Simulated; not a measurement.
# ZrSiS: the cost of one run

All numbers below are computed with an electronic-structure code (DFT PBE, plane waves, PAW, scalar-relativistic, no spin polarisation).

**1. Starting point**

The cell holds 6 atoms (S2Si2Zr2): a = 3.571 Å, b = 3.571 Å, c = 8.117 Å, α = 90.00°, β = 90.00°, γ = 90.00°.

Structure file:

```
CELL_PARAMETERS angstrom
3.57088 0.00000 0.00000
0.00000 3.57088 0.00000
0.00000 0.00000 8.11746
ATOMIC_POSITIONS crystal
Si 0.00000 0.00000 0.00000
Si 0.50000 0.50000 0.00000
S 0.00000 0.50000 0.62200
S 0.50000 0.00000 0.37800
Zr 0.00000 0.50000 0.27100
Zr 0.50000 0.00000 0.72900
```

**2. The run**

File input.yaml:

```yaml
crystal:
  lattice:
    - [3.570879, 0.0, 0.0]
    - [0.0, 3.570879, 0.0]
    - [0.0, 0.0, 8.117463]
  atoms:
    - { symbol: Si, position: [0.0, 0.0, 0.0] }
    - { symbol: Si, position: [0.5, 0.5, 0.0] }
    - { symbol: S, position: [0.0, 0.5, 0.622] }
    - { symbol: S, position: [0.5, 0.0, 0.378] }
    - { symbol: Zr, position: [0.0, 0.5, 0.271] }
    - { symbol: Zr, position: [0.5, 0.0, 0.729] }
kpoints:
  mp_grid: { grid: [4, 4, 2] }
magnetization:
  spin_polarized: false
scf:
  occupations: { method: fermi_dirac, width: 0.1 }
hamiltonian:
  pseudopotentials: { kind: paw }
  xc: pbe
basis:
  ecutwfc: 420
md:
  timestep: 3.0
  n_steps: 60
  ensemble: npt_langevin
  temperature: 300.0
  initial_velocities: maxwell_boltzmann
  seed: 408853
  pressure: 0.0
```

The run is started by

```
dft run input.yaml --threads 2 --pin off --max-ram 2560MiB --backend cpu --events-out ev --progress --plain --runs-dir out
```

**Question.** How long does this run take on 2 threads of Arm Neoverse V2, shared host, and how much memory does it need?

About 1.8 min, with a peak of 0.38 GiB.
